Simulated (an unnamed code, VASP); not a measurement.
# Al32O47 (V_O) in two plane-wave programs, part 2 of 2

Wanted: the spread between two codes on one cell, functional and k mesh. The cell is taken from a series of runs on this material, whose earlier steps may have relaxed, scaled, displaced or heated it; both programs get it as it stands.

VASP 6.6.1 and the unnamed code.

So far. Step 3 (VASP: single point, PBEsol): The run ends at a pressure of 4.64 GPa, with forces up to 0.57 eV/Å.

## (5) the unnamed code: single point, r2SCAN

Level of this step: the unnamed code beside VASP: Kohn-Sham DFT, plane waves, r2SCAN (unnamed code).

A single point takes one fixed geometry, so differences don't come from the geometry; what else differs is listed under the comparison.

The cell is taken from a series of runs on this material, whose earlier steps may have relaxed, scaled, displaced or heated it; both programs get it as it stands.

The input, input.yaml:

```yaml
crystal:
  checkpoint: "../qp1_M1.relax.run"
  host: checkpoint
total_charge: 1
basis:
  ecutwfc: 500
  xc_grid: 2
hamiltonian:
  xc: r2scan
kpoints:
  mp_grid: { grid: [1, 1, 1], shift: [0.25, 0.25, 0.25] }
magnetization:
  spin_polarized: true
  initial_magnetization: 1
  spin_locking: { lock_magnetization: hard }
scf:
  occupations: { method: fermi_dirac, width: 0.01 }
  max_iter: 80
output:
  forces: true
  eigenvalues: true
  charged_corrections:
    epsilon: [3.3, 3.3, 3.26]
    static_epsilon: [9.72, 9.72, 11.81]
    defect_position: [0.625, 0.278073, 0.471927]
  eigenstates: { localisation: true }
  populations: true
  efg: {}
checkpoint:
  write: "../qp1_M1.r2scan.run"
  compress: false
  write_wavefunctions: false
  write_every: 100000
```

The run is started by

```console
$ dft run input.yaml --threads 8 --pin off --max-ram 22609MiB --backend cpu --events-out ev --progress --plain --runs-dir out
```

Numbers of over 12 decimals in the logs are rounded to 6 here.

Log:

```text
Warning: This run holds its total moment fixed (magnetization.spin_locking.lock_magnetization: hard) and mixes its density by anderson or broyden (scf.mixing.algorithm, typed or taken by auto). Slabs with a fixed moment have converged under broyden above another state at the same moment, at the default mixing steps and at smaller ones, and under scf.lower_state_search: standard, light or off a state that such a mixer [...]
[...]
Crystal: 79 atoms, lattice volume = 684.980 Å³
[...]
--- Löwdin populations: 79 sites ---
  site symbol       q [e]    m [muB]
     0     Al      1.6368     0.0015
     1     Al      1.7585     0.2113
     2     Al      1.6397     0.0007
     3     Al      1.6418     0.0034
     4      O      6.8318     0.0003
     5      O      6.8326     0.0002
     6      O      6.8359     0.0002
     7      O      6.8328     0.0004
[...]
75      O      6.8392     0.0004
    76      O      6.8328     0.0004
    77      O      6.8304     0.0004
    78      O      6.8213     0.0290
  spilling = 0.008264 (of n_electrons = 377.000000)
```

Elapsed: 43 s, on 8 threads of Arm Neoverse V2, shared host; peak memory 3 GiB.

## (6) VASP: single point, r2SCAN

The same cell, functional, mesh and smearing now go to VASP, with its own data sets.

The input, INCAR:

```
SYSTEM = Al32O47
PREC = Accurate
ENCUT = 580
EDIFF = 1E-06
NELM = 200
ISMEAR = -1
SIGMA = 0.01
LREAL = Auto
ALGO = Normal
METAGGA = R2SCAN
LASPH = .TRUE.
NELECT = 377
NBANDS = 248
ISPIN = 2
MAGMOM = 0 0.02 0 0 -0 0 0 0 0 0 0 0 0 0 0 0 0.02 0 0 -0 0 0 0.01 0.01 0 -0 -0 -0 0 0 -0 0 0 0 -0 0 0 0 0 0.02 0 0.03 0 0.01 -0 0.01 0 0 0 0 0 0 0 -0 0 0 0.01 0.01 0.02 -0 0.01 -0 0 0.01 0.03 0 0 0.02 0 0 0 0 0 0 0 -0 0 0 0.02
LORBIT = 11
LWAVE = .FALSE.
LCHARG = .FALSE.
ISIF = 2
ISYM = 0
NUPDOWN = 1
GGA_COMPAT = .FALSE.
LMIXTAU = .TRUE.
NCORE = 2
```

The input, POSCAR:

```
Al32O47
1.0
    4.7738674274      2.7561936443      8.6765380597
   -4.7738674274      2.7561936443      8.6765380597
    0.0000000000     -5.5123872885      8.6765380597
Al O
32 47
Direct
    0.3223641988      0.3231950779      0.3228718900
    0.4140126734      0.4340192684      0.4226695783
    0.0733416264      0.0748231038      0.0734710342
    0.1792842095      0.1753233401      0.1740590494
    0.3235982061      0.3255359321      0.8218519788
    0.4256140740      0.4257047899      0.9266330017
    0.0740534348      0.0732645843      0.5743833682
    0.1747064152      0.1761900563      0.6772766902
    0.3227407310      0.8247861324      0.3248534604
    0.4253884020      0.9254778052      0.4271423365
    0.0745467111      0.5744692136      0.0729543179
    0.1741940631      0.6776048213      0.1760835991
    0.3231608304      0.8224721174      0.8248801223
    0.4244360963      0.9253364987      0.9279757842
    0.0694221159      0.5765110951      0.5752441100
    0.1754091184      0.6770868411      0.6757215868
    0.8346577721      0.3278718548      0.3165821471
    0.9263829927      0.4276536757      0.4273685475
    0.5731574353      0.0734639609      0.0771833112
    0.6757332074      0.1769247523      0.1765968524
    0.8233672373      0.3234047204      0.8250731507
    0.9260018795      0.4256906349      0.9257808012
    0.5696670750      0.0641449004      0.5802596184
    0.6791103358      0.1702976451      0.6863823992
    0.8231455873      0.8238908928      0.3248572321
    0.9251519954      0.9287117555      0.4250217535
    0.5738694712      0.5745269466      0.0732261213
    0.6748655039      0.6773118916      0.1760267243
    0.8243141204      0.8225787438      0.8252098262
    0.9255769078      0.9256714877      0.9280925284
    0.5730268979      0.5739548236      0.5736278662
    0.6755782629      0.6733699873      0.6771031895
    0.2215295124      0.0286039987      0.3750293842
    0.4713959995      0.1249854886      0.2790196853
    0.0307262337      0.3745077461      0.2218554750
    0.3770118405      0.2217715183      0.0256655911
    0.1243874054      0.2773863814      0.4731603716
    0.2776480640      0.4722321096      0.1249753112
    0.2226927886      0.0283392321      0.8748291131
    0.4752930638      0.1282958402      0.7704735324
    0.0272186446      0.3755274265      0.7219496387
    0.3768372777      0.2229527923      0.5276484337
    0.1254310149      0.2784032619      0.9713708887
    0.2777251666      0.4728996680      0.6234629412
    0.2179895042      0.5287120537      0.3760482592
    0.4710968632      0.6249733585      0.2785128529
    0.0259377080      0.8765821161      0.2228502616
    0.3737425053      0.7218209360      0.0294546198
    0.1233199973      0.7791782862      0.4721522461
    0.2776206257      0.9730368305      0.1248761529
    0.2228043531      0.5277166282      0.8739604510
    0.4716240199      0.6236628565      0.7780079877
    0.0260646600      0.8757167280      0.7222204565
    0.3741985476      0.7223238180      0.5281409257
    0.1243688445      0.7779462018      0.9726185992
    0.2777634709      0.9723707354      0.6256047136
    0.7190899723      0.0330225096      0.3769553587
    0.9710459957      0.1270807246      0.2776457949
    0.5273538458      0.3754279760      0.2247078967
    0.8745574566      0.2223964631      0.0282270575
    0.7776258821      0.4720358900      0.1255833446
    0.7220891318      0.0249124903      0.8797415367
    0.9709927126      0.1249419212      0.7781990453
    0.5296585682      0.3735975096      0.7175625280
    0.8719490168      0.2228998728      0.5276269541
    0.6241915783      0.2780687214      0.9727629388
    0.7773472235      0.4715368487      0.6255761925
    0.7213671868      0.5258537579      0.3751385676
    0.9711033269      0.6255522840      0.2783404230
    0.5272146629      0.8748576953      0.2230790675
    0.8750004702      0.7210939639      0.0287361867
    0.6245453149      0.7778107349      0.4724994448
    0.7771120173      0.9725305331      0.1269089215
    0.7215414748      0.5274690747      0.8756932937
    0.9711228806      0.6256766200      0.7775142138
    0.5266521064      0.8708078461      0.7256537801
    0.8717197380      0.7248976184      0.5287828486
    0.6243728847      0.7788064966      0.9717540950
    0.7734659262      0.9800470065      0.6222809276
```

The input, KPOINTS:

```
Points of the shifted mesh
1
Reciprocal
 0.2500000000  0.2500000000  0.2500000000 1
```

PAW data sets: Al and O (PBE family, release 64).

The run is started by

```console
$ mpirun -np 8 vasp_std
```

Log:

```text
[banner, memory and clock lines left out]
running    8 mpi-ranks, on    1 nodes
[...]
[... a notice as in an earlier step ...]

 LDA part: xc-table for (None), standard interpolation
 POSCAR, INCAR and KPOINTS ok, starting setup
[...]
entering main loop
       N       E                     dE             d eps       ncg     rms          rms(c)
DAV:   1     0.198712379149E+04    0.19871E+04   -0.21878E+05   992   0.163E+03
DAV:   2    -0.773572676723E+03   -0.27607E+04   -0.26882E+04  1176   0.343E+02
DAV:   3    -0.932526724580E+03   -0.15895E+03   -0.15820E+03  1224   0.846E+01
DAV:   4    -0.934282917089E+03   -0.17562E+01   -0.17524E+01  1192   0.977E+00
DAV:   5    -0.934309473155E+03   -0.26556E-01   -0.26537E-01  1192   0.116E+00BRMIX: very serious problems
 the old and the new charge density differ
 old charge density:   378.00000 new  377.00000
    0.493E+01
DAV:   6    -0.809551391561E+03    0.12476E+03   -0.17932E+02  1128   0.243E+01    0.196E+01
DAV:   7    -0.765475604625E+03    0.44076E+02   -0.16275E+01  1176   0.110E+01    0.115E+01
DAV:   8    -0.822661502874E+03   -0.57186E+02   -0.17648E+01  1040   0.956E+00    0.466E+00
DAV:   9    -0.759663400360E+03    0.62998E+02   -0.13111E+01  1016   0.832E+00    0.175E+00
[...]
DAV:  20    -0.765632029325E+03   -0.12620E-03   -0.23944E-05  1064   0.178E-02    0.649E-03
DAV:  21    -0.765632063421E+03   -0.34096E-04   -0.17708E-05  1056   0.152E-02    0.239E-03
DAV:  22    -0.765632062497E+03    0.92442E-06   -0.94453E-07   776   0.330E-03
   1 F= -.76563206E+03 E0= -.76563206E+03  d E =-.745570E-11  mag=     1.0000
```

Parts of OUTCAR (step 6):

```text
  FREE ENERGIE OF THE ION-ELECTRON SYSTEM (eV)
  ---------------------------------------------------
  free  energy   TOTEN  =      -765.6320624966 eV

  energy  without entropy=     -765.6320624966  energy(sigma->0) =     -765.63206250

 magnetization (x)
# of ion       s       p       d       tot
------------------------------------------
    1        0.000  -0.000   0.000   0.000
    2        0.015   0.023   0.000   0.039
    3        0.000   0.000   0.000   0.000
    4        0.000   0.000   0.000   0.000
    5       -0.000  -0.000   0.000  -0.000
    6        0.001   0.001   0.000   0.001
    7        0.001   0.001   0.000   0.002
    8        0.001   0.001   0.000   0.002
    9        0.000   0.000   0.000   0.001
   10        0.000  -0.000   0.000   0.000
   11        0.000   0.000   0.000   0.000
   12        0.000   0.000   0.000   0.000
   13        0.000   0.000   0.000   0.000
[...]
--------------------------------------------------
tot          0.074   0.262   0.000   0.336
```

The run ends at a pressure of -5.16 GPa, with forces up to 0.13 eV/Å.

## (7) Differences

What differs besides the data sets and the points named for the pairs above, as far as they apply: VASP keeps PBE cores, the unnamed code makes them for the functional; the cutoff is 500 eV in the unnamed code and 580 eV in VASP (PREC = Accurate, projectors in real space). Total energies have different zeros and are not compared.

The two programs side by side:

| quantity | unnamed code | VASP | difference |
| --- | --- | --- | --- |
| total moment, fixed by the input (μB) | 1.00 | 1.00 | 0.00 |

Forces on 9 of the 79 atoms, those with the largest forces and the largest differences (eV/Å; atoms numbered as in POSCAR):

| atom | unnamed code x, y, z | VASP x, y, z |
| --- | --- | --- |
| Al1 | -0.002, 0.003, 0.005 | -0.007, 0.001, 0.029 |
| Al2 | -0.084, 0.006, -0.075 | -0.087, 0.006, -0.098 |
| Al17 | 0.039, 0.080, 0.077 | 0.041, 0.081, 0.099 |
| Al18 | -0.002, 0.005, -0.003 | 0.001, 0.006, -0.028 |
| Al29 | 0.010, -0.012, 0.031 | 0.004, -0.009, 0.052 |
| O46 | -0.025, -0.046, -0.010 | -0.014, -0.031, -0.006 |
| O61 | 0.053, -0.003, 0.011 | 0.035, -0.004, 0.008 |
| O62 | -0.060, 0.039, -0.014 | -0.041, 0.031, -0.008 |
| O76 | -0.003, 0.072, 0.014 | -0.006, 0.051, 0.010 |

The forces differ by 9.8 meV/Å r.m.s., which is 43.9 % of the r.m.s. force of 0.022 eV/Å (both taken over all components). The cell carries a charge of +1 e against a uniform background, so its pressure also hangs on how the neutralising background is counted, and in a defect's cell a gap may be the spacing between its levels.

## (8) What came out

| Property | Result |
| --- | --- |
| r.m.s. force difference (single point, PBEsol) | 3.3 meV/Å |
| difference in total moment, fixed by the input (single point, r2SCAN) | 0 μB |
| r.m.s. force difference (single point, r2SCAN) | 9.8 meV/Å |

The r.m.s. force difference is 9.8 meV/Å (single point, r2SCAN), within the 12 meV/Å picked in this series as the mark of a large difference. How closely two codes agree says nothing of how well the functional describes the real material.

[Lines on the potential files, build, host, timing and source positions are cut from VASP's logs without a mark.]

[Logs are printed without paths, hosts, clocks, repeated set-up lines and the standing remarks that a program may print on its own settings, such as how far it seeks lower states.]

[Hosts, paths, dates, database ids (printed as entryN), source tags and the programs' standing remarks are cut or masked in the printed files.]

[VASP runs that did not converge can be left out without a line of their own.]
